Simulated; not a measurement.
**Charge transition levels of the Fe on the Be site in BeSe, term by term**

Computed with DFT PBEsol, scalar-relativistic, plane waves, PAW. Run with 420 eV cutoff, 2×2×2 k-mesh, shifted by half a step, Gaussian smearing of 0.01 eV, collinear spin.

Host crystal, relaxed:

```xyz
2
Lattice="0.0000 2.5644 2.5644 2.5644 0.0000 2.5644 2.5644 2.5644 0.0000" Properties=species:S:1:pos:R:3 pbc="T T T"
Be    0.0000    0.0000    0.0000
Se    1.2822    1.2822    1.2822
```

The Fe on the Be site was set at (0.000, 0.000, 0.000) of the host cell, in a supercell of 32 sites (540 Å³), relaxed at fixed cell in each charge q. The host's Kohn–Sham gap is 2.47 eV and its static dielectric constant 7.7 (mean). For each charge: the supercell's free energy over the neutral one with q electrons exchanged at the valence band top, F(q) − F(0) + qE_v; the image-charge term; and the term that aligns the potential far from the defect with the host's.

```
 q F(q) − F(0) + qE_v (eV) image charge (eV) alignment (eV)
+1                   -0.905              0.330           0.330
 0                    0.000              0.000           0.000
-1                    1.858              0.330          -0.422
```

**Question.** Add the terms and find the levels between neighbouring charges, ε(q/q′) = [A(q′) − A(q)]/(q − q′), with and without the two corrections.

**Answer.** A(q): -0.245 eV for +1, 0.000 eV for 0, 1.766 eV for -1.
```tsv
level	corrected (eV over E_v)	uncorrected (eV)
(+1/0)	0.24	0.91
(0/-1)	1.77	1.86
```

As a check, a point charge in a simple cubic cell of this volume has q²αe²/(2εL) = 0.324 q² eV (e² = 14.40 eV Å, α = 2.837, L = 8.14 Å); the shape of the real cell can change it somewhat. The term grows as q², so it pushes donor levels down and acceptor levels up. The program doubts the alignment for q = +1, -1, so levels beside it are uncertain by about that term.

**Question.** Which of these charges is lowest with the Fermi level at the valence band top, at mid-gap and at the conduction band bottom?

**Answer.** The line A(q) + qE_F that lies lowest gives the charge: +1 at E_F = 0.00 eV, 0 at E_F = 1.23 eV, -1 at E_F = 2.47 eV. In charge 0 the cell has partly filled levels, from a carrier spread over the host's bands, a defect level that the small cell broadens into a band, or a degenerate defect level that the symmetric start can't split, so the levels beside it are doubtful. Charges beyond those computed could lie lower near the band edges.

**Question.** The neutral defect forms at 2.32 eV with atoms taken from and returned to the elements. What are the formation energies at those three Fermi levels, and what share of sites would hold the defect at 1200 K with E_F at mid-gap, if the host still stood at that temperature?

**Answer.** E_f = E_f(0) + A(q) + qE_F = 2.07, 2.32, 1.62 eV. In the dilute limit the share is exp(−E_f/k_BT) = exp(−2.316/0.1034) = 1.9×10⁻¹⁰, leaving out degeneracy and vibrational entropy. Both elements stand at their elemental potentials, a limit that the host or competing compounds often put out of reach. The small cell and the narrow Kohn–Sham gap leave errors of tenths of an eV or more, which change the share by orders of magnitude.

Run times: 7 of the runs behind this took 3.7 s to 1.7 min of wall time each (median 10 s), on 1 to 4 threads of Arm Neoverse V1 or Arm Neoverse V2 (where recorded). For example: PBEsol single point, 10 s on 4 threads; PBEsol relaxation (3 runs), 84 s to 1.7 min each on 4 threads. Launch command of the longest: `dft run input.yaml --threads 4 --pin off --max-ram 6144MiB --backend cpu --events-out ev --progress --plain --runs-dir out`. This isn't a like-for-like benchmark. Some machines were shared with other jobs. The program was a development build.
